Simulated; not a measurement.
# NiO2 (P-3m1): a series of runs

Runs on NiO2. Level: PBE. Tasks: relaxation of cell and atoms.

Everything below comes from runs of the program. Logs are shortened: lines on timing, memory, paths and dates and some standing lists are left out, and cuts for length are marked.

### Step 1. Starting point

It takes space group P-3m1 (No. 164, trigonal). Conventional cell: a = 2.799 Å, b = 2.799 Å, c = 4.618 Å, α = 90.00°, β = 90.00°, γ = 120.00°. Ni (site symmetry -3m) has 6 O at 1.88 Å as nearest neighbours. O (site symmetry 3m) has 3 Ni at 1.88 Å as nearest neighbours.

The cell comes from a database or a generator and needn't be the stable form of this composition.

### Step 2. Relaxation of cell and atoms, PBE, collinear spin, ferromagnetic start, target pressure 2 GPa, at which the enthalpy is minimised

File input.yaml:

```yaml
crystal:
  lattice:
    - [2.798781865, 0.0, 0.0]
    - [-1.3993909325, 2.4238161948, 0.0]
    - [0.0, 0.0, 4.618273]
  atoms:
    - { symbol: Ni, position: [0.0, 0.0, 0.5], spin: 1.0 }
    - { symbol: O, position: [0.3333333333, 0.6666666667, 0.293961] }
    - { symbol: O, position: [0.6666666667, 0.3333333333, 0.706039] }
hamiltonian:
  xc: pbe
  pseudopotentials: { kind: paw }
magnetization:
  spin_polarized: true
kpoints:
  mp_grid: { grid: [8, 8, 5] }
scf:
  occupations: { method: fermi_dirac, width: 0.05 }
output:
  forces: true
  stress: true
  eigenvalues: true
relax:
  f_tol: 0.01
  max_steps: 40
  cell: { stress_tol: 0.05, p_target: 2.0 }
```

Potentials or basis: built-in PAW.

Launch:

```bash
$ dft run input.yaml --threads 2 --pin off --max-ram 5632MiB --backend cpu --events-out ev --progress --plain --runs-dir out
```

What it wrote:

```text
Warning: RAYON_NUM_THREADS=2 ignored (pool sized by the plan → 2); use --threads N
Engine: dft, aarch64-unknown-linux-gnu
Pseudopotentials: kind: paw
Pseudopotential: Ni, paw, valence charge 18, recommended cutoff 420 eV (normal), Ni.paw
Pseudopotential: O, paw, valence charge 6, recommended cutoff 420 eV (normal), O.paw
Functional definition: PBE
  parameter kappa = 0.804
  parameter beta = 0.06672455060314922
  exchange = pbe_x(kappa = kappa, mu = beta*pi^2/3)
  correlation = pbe_c(beta = beta)
Crystal: 3 atoms, lattice volume = 31.329 Å³
Basis set: ecut = 420 eV, 603 PW (Γ), exchange–correlation on 40×40×64 points (8 copies of the dense FFT grid, shifted against one another)
Bands: 20, of which v1, the nominal top of the filled ones, is band 15 counted from 1 (14 counted from 0)
Symmetry: 12 space group operations
Space group: P-3m1 (ITA 164), of the structure as read, at distance tolerance 3.2e-5 Å
Magnetic group: BNS 164.85 (UNI 1315), of the structure as read, at distance tolerance 3.2e-5 Å
k-points: 40 of 320
Non-local potential: Ni, projectors of the file, l = 0: 3, l = 1: 2, l = 2: 3, l = 3: 1
Non-local potential: O, projectors of the file, l = 0: 2, l = 1: 2, l = 2: 1
PAW form: soft (Blöchl's): semilocal exchange-correlation on the pseudo side does not see the compensation charge
PAW one-centre angular grid: Ni, 590 points (default); XC on 64 Gauss nodes
PAW one-centre angular grid: O, 110 points (default); XC on 64 Gauss nodes
Initial density: superposition of atomic densities (chi_scale 0.1, normalization cell, long waves kept (reshape's long-wave potential 0.19 eV rms))
Starting moments: Σ|m| = 1 μB on 1 of 3 sites
Initial wavefunctions: pseudopotential atomic-orbital guess
Functional: x = pbe(κ = 0.804, μ = 0.2195149727645171), c = pbe(β = 0.06672455060314922)
SCF iter   1: F=—  HF=-6970.309192 eV  |F-HF|=—  |Δ(HF+E_count)|=         —  Δρ=1.38e-1 (↑5.98e-2 ↓1.38e-1)  dr2=8.41e0  dr2_m=8.33e-1  M=0.026 μB ∫|m|=0.625 μB  β_m=0.30  ethr=3.10e-3  ⟨swp⟩=5.6  Hψ=6947  notcnv=0
Mixer restart at iter 1: flushing history
preconditioner: auto → none  [metal: Δε(μ)=0.075 eV  Ē_g=14.285 eV  σ=0.050 eV  W_gap=0.35  n_scr=8 (ndim 8)  ℏωp=31.1 eV  f_vac=0.147  D(μ)=0.38/eV (n_scr^D=2)  sad-step TF]
SCF iter   2: F=—  HF=-6971.348367 eV  |F-HF|=—  |Δ(HF+E_count)|=    1.04e0  Δρ=6.51e-2 (↑4.92e-2 ↓6.51e-2)  dr2=1.06e0  dr2_m=5.55e-1  M=0.010 μB ∫|m|=0.524 μB  β_m=0.37  ethr=3.10e-3  ⟨swp⟩=3.0  Hψ=3985  notcnv=0  defer=33
SCF iter   3: F=—  HF=-6971.505956 eV  |F-HF|=—  |Δ(HF+E_count)|=   1.58e-1  Δρ=4.70e-2 (↑2.60e-2 ↓4.70e-2)  dr2=5.50e-1  dr2_m=2.54e-1  M=0.000 μB ∫|m|=0.402 μB  β_m=0.51  ethr=3.10e-3  ⟨swp⟩=2.1  Hψ=2617  notcnv=0  defer=22
SCF iter   4: F=—  HF=-6971.707679 eV  |F-HF|=—  |Δ(HF+E_count)|=   2.02e-1  Δρ=1.66e-2 (↑1.66e-2 ↓4.75e-3)  dr2=4.18e-2  dr2_m=2.62e-2  M=0.000 μB ∫|m|=0.168 μB  β_m=0.75  ethr=1.83e-3  ⟨swp⟩=2.8  Hψ=2679  notcnv=0  defer=22
SCF iter   5: F=—  HF=-6971.744936 eV  |F-HF|=—  |Δ(HF+E_count)|=         —  Δρ=9.66e-3 (↑9.66e-3 ↓3.85e-3)  dr2=1.72e-2  dr2_m=8.95e-3  M=-0.000 μB ∫|m|=0.059 μB  β_m=0.75  ethr=1.39e-4  ⟨swp⟩=3.3  Hψ=3475  notcnv=0  defer=6
Mixer restart at iter 5: flushing history
[... 88 lines left out ...]
basis re-selected at this cell: Δ(F+E_penalty+E_count) = +3.981e-4 eV, ΔP = -0.016 GPa vs the last step (what re-selecting the basis moved, of the pressure what is left beyond the Pulay correction that the steps carried, after the strain that the cell walked since its last selection, with what the two solves' SCF thresholds leave and, on support functions, any second-order correction that the steps lacked; it is no measure of the basis error at this ecutwfc). This SCF's stress stands 2.79e-2 GPa from its target on what of the cell is left free (relax.cell.stress_tol is 5.00e-2 GPa) and its largest allowed force component is 2.18e-4 eV/Å (relax.f_tol is 1.00e-2 eV/Å): within both
SCF converged after 8 iterations
Magnetization: -0.0000 μB (15.0000 up, 15.0000 down)
Absolute magnetization: 0.0000 μB (∫|ρ↑−ρ↓|, with the PAW one-centre terms)
Spin contamination: 0.0000 ħ² per cell (⟨S²⟩ above its minimum at these occupations)
Per-site moments (μB) at R_I (Å): [(-1.1221914979876772e-8, 0.7745830263357105), (6.1726276409573845e-9, 0.7745830263357105), (6.172627631423868e-9, 0.7745830263357106)]
Free energy (F): -6971.742566 eV
Harris-Foulkes:  -6971.742566 eV  (|F-HF|=5.46e-12)
Internal energy: -6971.742562 eV  (E = F + TS)
E sigma→0 (E₀):  -6971.742564 eV
Entropy (-TS):   -0.000005 eV (-0.002 meV/atom)
Fermi energy:    7.875480 eV
--- Per-component energies (eV) ---
  E_band       = -500.535738
  E_kinetic    = 623.432502
  E_local      = -5982.260532  (includes V_loc(G=0)·N_el)
  E_nonlocal   = 722.099835
  E_hartree    = 2503.778034
  E_xc         = -230.988963
  E_vxc        = -295.830278  (∫ρ·V_xc dr)
  E_paw        = -1934.166713  (= ΣΔE_a)
  E_vpaw       = -575.538250  (= ΣTr[D̂ρ^β])
  E_aug_tail   = 0.004712  (compensation charges beyond the density's cutoff)
  E_ewald      = -2673.641436
  E_smearing   = -0.000005  (= −TS)
  E_closure    = -0.000000  (closes the sum)
  Σ components = -6971.742566   (vs F -6971.742566, Δ=0.00e0)
--- Forces (eV/Å), atoms counted from 1 ---
  atom   1  Ni     0.00000000     0.00000000     0.00000000
  atom   2  O      0.00000000     0.00000000     0.00021775
  atom   3  O      0.00000000    -0.00000000    -0.00021775
  max |Σ_I F_I| component: 1.85e-17 eV/Å
--- Stress (GPa, compression-positive) ---
        2.005261       0.000000      -0.000000
        0.000000       2.005261      -0.000000
        0.000000      -0.000000       1.972094
  P = ⅓ Tr σ = 1.9942 GPa (19.942 kbar)
--- Band table (eV; the first three rows and the last of 80) ---
  k-point 0 ↑: bands = ["-96.8297", "-57.2637", "-57.2637", "-56.9829", "-12.2064", "-9.7459", "1.6128", "1.9166", "1.9166", "5.2624", "5.2624", "6.2955", "6.2955", "6.7031", "6.9626", "9.5748", "9.5748", "15.0438", "18.4535", "22.5384"]
  k-point 1 ↑: bands = ["-96.8297", "-57.2637", "-57.2637", "-56.9829", "-12.1655", "-9.8186", "1.8361", "1.9203", "1.9203", "5.2612", "5.2612", "6.1652", "6.2807", "6.2807", "7.1671", "9.5907", "9.5907", "15.5227", "18.3324", "22.2709"]
  k-point 2 ↑: bands = ["-96.8297", "-57.2637", "-57.2637", "-56.9829", "-12.0944", "-9.9402", "1.9263", "1.9263", "2.2725", "5.2593", "5.2593", "5.4734", "6.2561", "6.2561", "7.2622", "9.6167", "9.6167", "16.6375", "17.7586", "21.8840"]
  k-point 39 ↓: bands = ["-96.8250", "-57.3026", "-57.2899", "-56.9753", "-10.2152", "-10.1441", "1.4922", "1.8465", "2.7827", "3.7711", "3.9886", "4.7509", "5.6128", "6.3692", "6.6189", "8.9580", "9.0282", "20.6726", "21.6795", "22.6208"]
--- Relaxed structure (4 steps of the walk, 4 accepted, 2 SCFs on fresh bases) ---
  F+E_penalty+E_count = -6971.74256617 eV   max|allowed force component| = 2.178e-4 eV/Å   (the final SCF, on the basis selected at the relaxed cell)
  cell:  # Å, volume = 31.2012 Å³
    - [2.8129282758397247, 0.0, 0.0]
    - [-1.4064641379198624, 2.4360673459007622, 0.0]
    - [0.0, 0.0, 4.553263993033756]
  atoms:
    - { symbol: Ni, position: [-4.999127251537804e-34, -1.4181149451872653e-34, 0.5] }
    - { symbol: O, position: [0.3333333333333333, 0.6666666666666666, 0.2929801754529086] }
    - { symbol: O, position: [0.6666666666666666, 0.3333333333333333, 0.7070198245470914] }
```

It took 13 s on 2 threads of Arm Neoverse V2, shared host; peak memory 0.32 GiB.

What came out:

| Item | Value |
| --- | --- |
| Free energy | -6971.7426 eV |
| Relaxed volume | 10.40 Å³/atom |
| Relaxed cell | a = 2.813 Å, b = 2.813 Å, c = 4.553 Å, α = 90.00°, β = 90.00°, γ = 120.00° |
| Space group after relaxing (to 0.05 Å) | P-3m1 (No. 164) |
| Energy change on relaxing (the enthalpy is what falls) | -0.3 meV/atom |
| Ionic steps | 6 |
| Pressure after relaxing | 2.0 GPa |
| Band gap on the k mesh | 0.99 eV, indirect (least direct gap 1.22 eV) |
| Net moment | 0.00 μB per cell |
| Absolute moment | 0.00 μB per cell |

Step by step:
```csv
step,energy change (eV),largest force (eV/Å),volume (Å³)
1,0.0000,0.0414,31.33
2,-0.0019,0.0049,31.35
3,-0.0017,0.0016,31.27
4,-0.0016,0.0018,31.27
5,-0.0012,0.0002,31.20
6,-0.0008,0.0002,31.20
```

Final structure:
```
Ni O
1.0
     2.81293    0.00000    0.00000
    -1.40646    2.43607    0.00000
     0.00000    0.00000    4.55326
Ni O
1 2
Direct
  0.00000 0.00000 0.50000
  0.33333 0.66667 0.29298
  0.66667 0.33333 0.70702
```

Caveat: odd divisions of the mesh miss points on the zone boundary, where band edges often lie, so the gap on the mesh can be too wide; the plane-wave basis is chosen anew once the cell has moved, so the energies of steps on either side of that aren't comparable; the pressure holds a Pulay correction of +0.9 GPa for the finite cutoff; the starting moments weren't kept.

### Step 3. Relaxation of cell and atoms, PBE, collinear spin, ferromagnetic start, target pressure 5 GPa, at which the enthalpy is minimised

input.yaml: that of step 2 with these lines changed.

```diff
@@ -22,2 +22,6 @@
   eigenvalues: true
+  write_density: true
+  write_potential: true
+  elf: true
+  volumetric_format: npy
 relax:
@@ -25,2 +29,2 @@
   max_steps: 40
-  cell: { stress_tol: 0.05, p_target: 2.0 }
+  cell: { stress_tol: 0.05, p_target: 5.0 }
```

Potentials or basis: built-in PAW.

Launch:

```bash
$ dft run input.yaml --threads 2 --pin off --max-ram 5632MiB --backend cpu --events-out ev --progress --plain --runs-dir out
```

Run time: 25 s. Hardware: 2 threads of Arm Neoverse V2, shared host; peak memory 0.32 GiB.

Results (log left out):

```yaml
Free_energy: -6971.6988 eV
Relaxed_volume: 9.69 Å³/atom
Relaxed_cell: a = 2.803 Å, b = 2.803 Å, c = 4.270 Å, α = 90.00°, β = 90.00°, γ = 120.00°
Space_group_after_relaxing_to_0.05_Å: P-3m1 (No. 164)
Energy_change_on_relaxing_the_enthalpy_is_what_falls: +14.3 meV/atom
Ionic_steps: 10
Pressure_after_relaxing: 5.0 GPa
Band_gap_on_the_k_mesh: 0.91 eV, indirect (least direct gap 1.12 eV)
Net_moment: 0.00 μB per cell
Absolute_moment: 0.00 μB per cell
```

Step by step:
| step | energy change (eV) | largest force (eV/Å) | volume (Å³) |
| --- | --- | --- | --- |
| 1 | 0.0000 | 0.0414 | 31.33 |
| 2 | 0.0206 | 0.0334 | 29.73 |
| 3 | 0.0314 | 0.0023 | 29.24 |
| 4 | 0.0292 | 0.0056 | 29.32 |
| 5 | 0.0277 | 0.0036 | 29.37 |
| 6 | 0.0340 | 0.0040 | 29.37 |
| 7 | 0.0408 | 0.0001 | 29.09 |
| 8 | 0.0422 | 0.0001 | 29.09 |
| 9 | 0.0428 | 0.0002 | 29.06 |
| 10 | 0.0429 | 0.0003 | 29.06 |

Final structure:
```yaml
crystal:
  lattice:
    - [2.80324, 0.00000, 0.00000]
    - [-1.40162, 2.42768, 0.00000]
    - [0.00000, 0.00000, 4.27035]
  atoms:
    - { symbol: Ni, position: [0.00000, 0.00000, 0.50000] }
    - { symbol: O, position: [0.33333, 0.66667, 0.27939] }
    - { symbol: O, position: [0.66667, 0.33333, 0.72061] }
```

Levels at points of the mesh, in eV from the valence-band top:
Spin up:
```tsv
k point	band 12	band 13	band 14	band 15	band 16	band 17	band 18	band 19
(0.00, 0.00, 0.00)	-1.16	-1.16	-0.54	-0.49	2.11	2.11	7.88	11.05
(0.00, -0.50, 0.00)	-2.48	-1.85	-1.74	-1.09	1.48	2.14	12.66	13.21
```
Spin down:
| k point | band 13 | band 14 | band 15 | band 16 | band 17 | band 18 |
| --- | --- | --- | --- | --- | --- | --- |
| (0.00, 0.00, 0.00) | -1.16 | -0.54 | -0.49 | 2.11 | 2.11 | 7.88 |
| (0.00, -0.50, 0.00) | -1.85 | -1.74 | -1.09 | 1.48 | 2.14 | 12.66 |

Caveat: odd divisions of the mesh miss points on the zone boundary, where band edges often lie, so the gap on the mesh can be too wide; the plane-wave basis is chosen anew once the cell has moved, so the energies of steps on either side of that aren't comparable; the pressure holds a Pulay correction of +0.9 GPa for the finite cutoff; the starting moments weren't kept. A k mesh can miss the band edges.

### Step 4. Relaxation of cell and atoms, PBE, collinear spin, ferromagnetic start, target pressure 10 GPa, at which the enthalpy is minimised

input.yaml: that of step 3 with these lines changed.

```diff
@@ -29,2 +29,2 @@
   max_steps: 40
-  cell: { stress_tol: 0.05, p_target: 5.0 }
+  cell: { stress_tol: 0.05, p_target: 10.0 }
```

Launch:

```bash
$ dft run input.yaml --threads 2 --pin off --max-ram 5632MiB --backend cpu --events-out ev --progress --plain --runs-dir out
```

It took 30 s on 2 threads of Arm Neoverse V2, shared host; peak memory 0.32 GiB.

Results (log left out):

```yaml
Free_energy: -6971.6183 eV
Relaxed_volume: 9.09 Å³/atom
Relaxed_cell: a = 2.789 Å, b = 2.789 Å, c = 4.048 Å, α = 90.00°, β = 90.00°, γ = 120.00°
Space_group_after_relaxing_to_0.05_Å: P-3m1 (No. 164)
Energy_change_on_relaxing_the_enthalpy_is_what_falls: +41.1 meV/atom
Ionic_steps: 12
Pressure_after_relaxing: 10.0 GPa
Band_gap_on_the_k_mesh: 0.85 eV, indirect (least direct gap 1.04 eV)
Net_moment: 0.00 μB per cell
Absolute_moment: 0.00 μB per cell
```

The path:
```csv
step,energy change (eV),largest force (eV/Å),volume (Å³)
1,0.0000,0.0414,31.33
2,0.0324,0.0250,29.41
3,0.0874,0.0443,27.82
4,0.0890,0.0009,27.75
5,0.1006,0.0010,27.51
6,0.1015,0.0002,27.49
7,0.1107,0.0009,27.49
8,0.1216,0.0031,27.29
9,0.1211,0.0002,27.30
10,0.1221,0.0003,27.30
11,0.1233,0.0004,27.28
12,0.1234,0.0003,27.28
```

Final structure:
```
CELL_PARAMETERS angstrom
2.78937 0.00000 0.00000
-1.39468 2.41566 0.00000
0.00000 0.00000 4.04827
ATOMIC_POSITIONS crystal
Ni 0.00000 0.00000 0.50000
O 0.33333 0.66667 0.26769
O 0.66667 0.33333 0.73231
```

Levels at points of the mesh, in eV from the valence-band top:
Spin up:
```
            k point  band 13  band 14  band 15  band 16  band 17  band 18
 (0.00, 0.00, 0.00)    -1.24    -0.65    -0.31     2.02     2.02     8.10
(0.00, -0.50, 0.00)    -1.95    -1.84    -1.16     1.41     2.14    12.81
```
Spin down:
```
            k point  band 11  band 12  band 13  band 14  band 15  band 16  band 17  band 18  band 19  band 20
 (0.00, 0.00, 0.00)    -2.33    -1.24    -1.24    -0.65    -0.31     2.02     2.02     8.10    11.00    17.86
(0.00, -0.50, 0.00)    -3.17    -2.83    -1.95    -1.84    -1.16     1.41     2.14    12.81    13.19    15.45
```

Caveat: odd divisions of the mesh miss points on the zone boundary, where band edges often lie, so the gap on the mesh can be too wide; the plane-wave basis is chosen anew once the cell has moved, so the energies of steps on either side of that aren't comparable; the pressure holds a Pulay correction of +1.0 GPa for the finite cutoff; the starting moments weren't kept.

### Step 5. The runs side by side

| cell | target pressure (GPa) | gap on the mesh (eV) | pressure (GPa) | moment (μB) |
| --- | --- | --- | --- | --- |
| relaxed to 2 GPa | 2 | 0.99 | 2.0 | 0.00 |
| relaxed to 5 GPa | 5 | 0.91 | 5.0 | 0.00 |
| relaxed to 10 GPa | 10 | 0.85 | 10.0 | 0.00 |

Alike in all rows: task relaxation of cell and atoms; level PBE; potentials or basis built-in PAW; spin collinear, ferromagnetic start; k mesh 8 × 8 × 5; cutoff (eV) 420; smearing fermi-dirac 0.05 eV.

Caveats: odd divisions of the mesh miss points on the zone boundary, where band edges often lie, so the gap on the mesh can be too wide; the plane-wave basis is chosen anew once the cell has moved, so the energies of steps on either side of that aren't comparable; the starting moments weren't kept.

Absolute energies hang on the potentials; compare differences alone.
